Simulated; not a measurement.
**Clamped-ion strain scan in CsKICl**

Theory: DFT PBEsol, scalar-relativistic, plane waves, PAW. Settings: plane waves to 420 eV, k-mesh 6×6×4 (Γ-centred), Gaussian smearing 0.05 eV. No spin polarisation. Energies are free energies at this smearing, counted from the undisturbed cell; pressure is positive in compression.

The starting cell (as given, not relaxed at this level; it stands at -0.7 GPa, and it needn't be the usual structure):

```
K Cs I Cl
1.0
     4.99111    0.00000    0.00000
     0.00000    4.99111    0.00000
     0.00000    0.00000    7.50942
K Cs I Cl
1 1 1 1
Direct
  0.00000 0.00000 0.00000
  0.50000 0.50000 0.50000
  0.50000 0.50000 0.00000
  0.00000 0.00000 0.50000
```

The cell is strained by ε times the Voigt pattern (0, 0, 0, 1, 0, 0) (xx, yy, zz, yz, xz, xy; engineering shear) with fractional coordinates fixed.

```csv
ε,ΔE (meV/atom)
-0.1000,4.6
-0.0500,1.2
0.0000,0.0
0.0250,0.3
0.0750,2.6
0.0875,3.5
```

(1) Predict the pressure (GPa) at each point.

Results:

(1)
```csv
ε,pressure (GPa)
-0.1000,-0.8
-0.0500,-0.7
0.0000,-0.7
0.0250,-0.7
0.0750,-0.8
0.0875,-0.8
```

Cost: 6 of the runs behind this (PBEsol single point; inputs of 4 atoms) needed 8 to 12 s of wall time each (median 12 s), on one thread (processor not recorded). Launch command: `dft run input.yaml --threads 1 --pin off --max-ram 1228MiB --backend cpu --events-out ev --progress --plain --runs-dir out`. The program was a development build.
